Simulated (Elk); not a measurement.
## V L2,3-edge absorption of V

```yaml
crystal:
  lattice:
    - [-1.49120, 1.49120, 1.49120]
    - [1.49120, -1.49120, 1.49120]
    - [1.49120, 1.49120, -1.49120]
  atoms:
    - { symbol: V, position: [0.00000, 0.00000, 0.00000] }
```

Structure from Materials Project entry mp-146 (possibly hypothetical), not relaxed further.

Spin polarisation is left out, and whether a magnetic state lies lower isn't shown here.

Level of theory: DFT, PBE, all-electron APW+lo, Dirac cores, scalar-relativistic bands with second-variational spin-orbit coupling (Elk 11.2.3 with local patches).

Numerical set-up: a Γ-centred 13×13×13 k mesh, Fermi–Dirac smearing of 0.272 eV, R·Kmax = 8 on the mean sphere radius, lmax = 10, no spin polarisation; no run of a second program bears this one out, and levels, gaps and moments can depend on Elk's basis and start; second-variational spin–orbit splittings of p shells run somewhat low.

The V 2p shell is put among the bands by a local orbital, and Im ε is summed over dipole transitions between independent particles: no core hole and no many-body shifts, Lorentzian width 0.27 eV, then smoothed by a Gaussian of σ = 0.45 eV. The mean is that of the xx, yy and zz components. Energies count from the threshold (the core level to the lowest empty state), 494 eV on the Kohn–Sham scale; measured edges lie higher. Transitions from the deeper spin–orbit partner start 7.0 eV higher, and overlap the range shown. Heights depend on the basis, and the smearing of the occupations adds weight just under the threshold. Peak positions grow less certain, by 1 to 2 eV, past some 12 eV over an onset, and fine ripples come from the finite k mesh.

Q: Where do the distinct peaks (prominence of 5 units or more within the range shown) of the orientation-averaged spectrum lie (height, with the largest as 100)?

A: 2.6 eV (100), 9.9 eV (57).

Q: Tabulate the spectrum, scaled to 100 at the maximum of the mean.

A: 
```json
{"E − threshold (eV)": "-1.4", "mean": "4"}
{"E − threshold (eV)": "-0.6", "mean": "13"}
{"E − threshold (eV)": "0.3", "mean": "23"}
{"E − threshold (eV)": "1.2", "mean": "40"}
{"E − threshold (eV)": "2.0", "mean": "83"}
{"E − threshold (eV)": "2.9", "mean": "96"}
{"E − threshold (eV)": "3.7", "mean": "54"}
{"E − threshold (eV)": "4.6", "mean": "27"}
{"E − threshold (eV)": "5.4", "mean": "18"}
{"E − threshold (eV)": "6.3", "mean": "18"}
{"E − threshold (eV)": "7.2", "mean": "20"}
{"E − threshold (eV)": "8.0", "mean": "23"}
{"E − threshold (eV)": "8.9", "mean": "41"}
{"E − threshold (eV)": "9.7", "mean": "57"}
{"E − threshold (eV)": "10.6", "mean": "45"}
{"E − threshold (eV)": "11.4", "mean": "28"}
{"E − threshold (eV)": "12.3", "mean": "21"}
{"E − threshold (eV)": "13.2", "mean": "18"}
{"E − threshold (eV)": "14.0", "mean": "16"}
{"E − threshold (eV)": "14.9", "mean": "14"}
{"E − threshold (eV)": "15.7", "mean": "12"}
{"E − threshold (eV)": "16.6", "mean": "14"}
{"E − threshold (eV)": "17.5", "mean": "19"}
```

Time and hardware: the Elk run behind this needed 83 s of wall time on one thread (processor not recorded).
